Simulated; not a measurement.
Scaling over cards: PBE molecular dynamics, a 2×2×2 supercell of CsBr (Fm-3m)

The runs below are of the program on a node with eight NVIDIA H100 80GB cards and 96 AMD EPYC 7R13 cores, one at a time and with no other job on the machine; times are wall-clock times from launch to exit. Times and memory are rounded to two significant figures, and ratios are formed from the unrounded values. A row is a single run, so small differences between rows aren't established. Precision is the program's default, which can work at lower precision in parts of a run. Card memory is the largest of readings taken every 0.4 s, so short peaks can be missed, and it isn't given for runs under about 3 s. It shows what a run took, which needn't be the least that it can run in: the program holds more work at once where threads and free memory allow.

Commands are shown without the flags for output files and display.

```
atoms                                                              : 16
valence electrons                                                  : 128
cell volume                                                        : 785.1 Å³
cutoff                                                             : 600 eV
k mesh                                                             : 3×3×3
k points solved                                                    : 14
symmetry operations used (translations within a supercell counted) : 1
plane waves at Γ                                                   : 26229
dense FFT grid                                                     : 90×90×90
bands at the start                                                 : 80
spin                                                               : none
first density                                                      : atoms corrected by the program's trained network
```

Input:

```yaml
crystal:
  lattice:
    - [0.000000, 7.322070, 7.322070]
    - [7.322070, 0.000000, 7.322070]
    - [7.322070, 7.322070, 0.000000]
  atoms:
    - { symbol: Cs, position: [0.000000, 0.000000, 0.000000] }
    - { symbol: Br, position: [0.250000, 0.250000, 0.250000] }
    - { symbol: Cs, position: [0.000000, 0.000000, 0.500000] }
    # ... 12 more atoms, left out here ...
    - { symbol: Br, position: [0.750000, 0.750000, 0.750000] }
kpoints:
  mp_grid: { grid: [3, 3, 3] }
basis: { ecutwfc: 600 }
hamiltonian:
  xc: pbe
scf:
  occupations: { method: gaussian, width: 0.05 }
md: { ensemble: nvt_langevin, temperature: 300, timestep: 1.0, n_steps: 15, initial_velocities: maxwell_boltzmann, seed: 1 }
```

Commands:

```bash
dft run input.yaml --backend cuda --devices 1
dft run input.yaml --backend cuda --devices 2
dft run input.yaml --backend cuda --devices 4
dft run input.yaml --backend cuda --devices 8
```

| cards | wall time | speed-up | efficiency | SCF clock | outside it | speed-up on the SCF clock | CPU time | SCF iterations | fullest card (GiB) | threads | steps logged | the cards share |
| --- | --- | --- | --- | --- | --- | --- | --- | --- | --- | --- | --- | --- |
| 1 | 12 s | 1.0 | 100 % | 9.5 s | 2.1 s | 1.0 | 2.0 min | 63 | 19 | 48 | 16 |  |
| 2 | 9.9 s | 1.2 | 59 % | 7.2 s | 2.6 s | 1.3 | 100 s | 63 | 10 | 2×48 | 16 | k points |
| 4 | 10 s | 1.2 | 29 % | 6.1 s | 4.0 s | 1.6 | 85 s | 63 | 6.1 | 4×24 | 16 | k points |

The SCF clock is the program's own. It runs from the start of the first SCF loop to the final result and holds forces, stress, later SCFs and response steps. Outside it lie start-up, exit and the set-up ahead of the first loop, which depends on the cell and the method.

SCF iterations are those that the program logged, summed over all steps and exchange cycles of a run; an SCF made in search of a lower state can go uncounted. Steps are those that the program logged, the start of a trajectory included. For molecular dynamics the program switches the space group off, so only time reversal reduces the mesh.

Threads written as a×b are a pools of b host workers, as the log lists them; the log's own count of threads can differ.

Speed-up and efficiency count from the run on 1 card. What limits the scaling wasn't traced. The host workers change with the cards, so the speed-up needn't be that of the cards alone.

The time outside the SCF clock grows with the cards, from 2.1 s on 1 card to 4.0 s on 4 cards, while the SCF clock goes from 9.5 s to 6.1 s.

A fit of t = a + b/n to these rows (t: SCF clock; least relative squares) gives a = 5.0 s and b = 4.5 s, and misses no row by more than 1 %. In this model a is the part that didn't shrink over these widths. It describes these few rows and is no measured floor, and it leaves out the time outside the SCF clock.

Question: What is the wall time on 8 cards?

Answer: It took 13 s, a speed-up of 0.92 and an efficiency of 12 %, with 78 s of CPU time. Of the wall time 5.4 s is on the SCF clock and 7.1 s outside. The cards share k points, with 8 pools of 8 host workers by the log's list (its own count of threads can differ). The time outside the SCF clock takes 57 % of this run and doesn't shrink with the cards; on the SCF clock alone the speed-up is 1.7. A larger job can scale differently. For the SCF clock (5.4 s) the fit gives 5.5 s, over by 2 %.
